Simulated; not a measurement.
Hf2N2O: a vibration from a frozen displacement

Computed with an electronic-structure code, DFT PBEsol, scalar-relativistic, plane waves, PAW. Cutoff 420 eV, Γ-centred 6×6×6 k-points, Gaussian smearing of 0.05 eV. Spin–orbit coupling is left out, which matters for the heavy elements here. No spin polarisation. Energies are free energies at this smearing, counted from the undisturbed cell; pressure is positive in compression.

The undisturbed cell (relaxed at this level; it needn't be the usual structure):

```
Hf N O
1.0
     4.65695   -2.74761    0.00292
     4.65695    2.74761    0.00292
    -3.19543    0.00000    4.84732
Hf N O
4 4 2
Cartesian
  2.3828 -1.4728 2.0722
  5.4591 -1.3149 0.3468
  0.7851 1.4728 4.4959
  3.8614 1.3149 2.7704
  2.2587 2.4961 3.5675
  3.8565 -2.4961 1.1438
  5.2037 0.5507 1.2304
  3.6060 -0.5507 3.6541
  2.3884 0.5234 1.2805
  0.7907 -0.5234 3.7042
```

Atom 1 (Hf) is moved by x along the Cartesian unit vector (1.000, 0.000, 0.000); the cell and all other atoms stay fixed. The cell's volume is 124.10 Å³; the moved atoms weigh 178.490 u together and the others 623.496 u.

| x (Å) | ΔE (meV/cell) | total force on the moved atoms along the move (eV/Å) | pressure (GPa) |
| --- | --- | --- | --- |
| -0.2000 | 377.21 | 3.8503 | 0.3634 |
| -0.1600 | 239.76 | 3.0293 | 0.0637 |
| -0.1200 | 134.33 | 2.2477 | -0.1191 |
| -0.0400 | 14.93 | 0.7456 | -0.1492 |
| 0.0000 | 0.00 | -0.0003 | -0.0028 |
| 0.0800 | 61.00 | -1.5399 | 0.6011 |
| 0.1600 | 249.75 | -3.2050 | 1.6113 |
| 0.2000 | 395.74 | -4.1024 | 2.2675 |

**Question.** What frequency belongs to this motion?

**Answer.** The force constant is k = −dF/dx = 18.847 eV/Å², from the parabola through x = -0.0400, 0 and 0.0800. In every cell the moved atoms swing against the rest, so the mass is μ = m₁m₂/(m₁ + m₂) = 138.765 u, and ν̃ = 521.5 cm⁻¹ × √(|k|/μ) = 192 cm⁻¹. The pattern needn't be a normal mode: ν̃² is then a weighted mean of the squared nonzero frequencies at the zone centre of this cell, taken without macroscopic field, so it lies between the lowest and the highest of them.

**Question.** How far does the harmonic law reach?

**Answer.** At x = -0.200 Å, kx²/2 = 376.93 meV against the computed 377.21 meV (+0.1 %): the well is still close to harmonic there.

Cost: 8 runs of about 9 core-minutes in all, on Intel Xeon 6975P-C (Granite Rapids) (shared hosts).